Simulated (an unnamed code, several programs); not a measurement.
FeP₂ (Pnnm) from a database of computed structures, relaxed with r2SCAN in the unnamed code (plane waves, PAW): the symmetry is Pnnm (No. 58, orthorhombic); a = 4.929 Å, b = 5.633 Å, c = 2.717 Å in the conventional setting, 12.57 Å³ an atom. Fe is surrounded by 6 P at 2.24 Å; P is surrounded by 3 Fe at 2.24 Å and 1 P at 2.24 Å. The cell was then scaled with its shape and fractional coordinates held, which makes it stiffer than a relaxed compression. Spin-unpolarised throughout; all numbers are computed.

```
V (Å³/atom)  E (meV/atom)
     11.819         30.66
     12.573          0.00
     12.950          6.48
     13.328         24.57
```

Problem. Pass a cubic E = c₀ + c₁u + c₂u² + c₃u³, with u = V − 12.668 Å³, through these points.

Solution. c₀ = 0.42, c₁ = +8.918, c₂ = 46.531, c₃ = -6.9780 (meV and Å³).

Problem. Where is the minimum, and what bulk modulus follows?

Solution. dE/du = 0 at u = -0.094, so V₀ = 12.57 Å³. B = V₀ d²E/dV² = 12.57 × (2c₂ + 6c₃u) = 12.57 × 96.992 = 1220 meV/Å³, and 1 meV/Å³ is 0.16022 GPa: 195 GPa. A third-order Birch-Murnaghan fit to all five points gives 12.57 Å³ and 194 GPa.

Problem. Predict the energy and the pressure at the withheld volume, 12.196 Å³.

Solution. With u = -0.472: E ≈ 7.31 meV and P = −dE/dV ≈ +6.36 GPa. The run gives 7.24 meV and, from its stress, +6.32 GPa.

Timing: 5 of the runs behind this (r2SCAN single point; inputs of 6 atoms) took 9 to 12 s of wall time each (median 9.1 s), on 2 threads of Arm Neoverse V1. Launch command: `dft run input.yaml --threads 2 --pin off --max-ram 3686MiB --backend cpu --events-out ev --progress --plain --runs-dir out`. The hosts were shared, and the unnamed code was a development build.
